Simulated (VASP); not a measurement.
CdTe:

```
CELL_PARAMETERS angstrom
4.63327 0.00000 0.00000
-2.31663 4.01253 0.00000
0.00000 0.00000 7.60243
ATOMIC_POSITIONS crystal
Te 0.66667 0.33333 0.87464
Te 0.33333 0.66667 0.37464
Cd 0.66667 0.33333 0.50036
Cd 0.33333 0.66667 0.00036
```

Measurements of this composition are mostly on another form, of space group No. 216.

Base run:

* Program: VASP 6.6.1
* Functional: PBEsol
* Potentials or basis: VASP PAW PBE potentials, release 64 (Te, Cd)
* Cutoff: 520 eV
* k mesh: 8 × 8 × 4
* Occupations: gaussian, width 0.02 eV
* Spin: no spin polarisation

Its results: band gap on the k mesh 0.59 eV, direct.

Q: After a change of settings the same cell gave: band gap on the k mesh 1.20 eV, direct. Which change was it?
A. functional from PBEsol to LDA; potentials or basis from VASP PAW PBE potentials, release 64 (Te, Cd) to VASP PAW LDA potentials, release 64 (Te, Cd)
B. functional from PBEsol to TB-mBJ
C. functional from PBEsol to r2SCAN

A: C.

r2SCAN gives the wider gap, since meta-GGAs in the generalised Kohn-Sham scheme recover part of the derivative discontinuity.

Caveats: spin-orbit coupling is left out, which moves the levels of the heavy elements.

Wall times with 4 atoms in the input: PBEsol band structure, 6 min; LDA band structure, 7.2 min; TB-mBJ band structure, 15 min; r2SCAN band structure, 25 min. They ran on one MPI rank of AMD EPYC 7R13 (Zen 3). Launch command: `mpirun -np 1 vasp_std > vasp.out`. Each time covers all that its run computed. The hosts were shared with other jobs, which can slow a run.
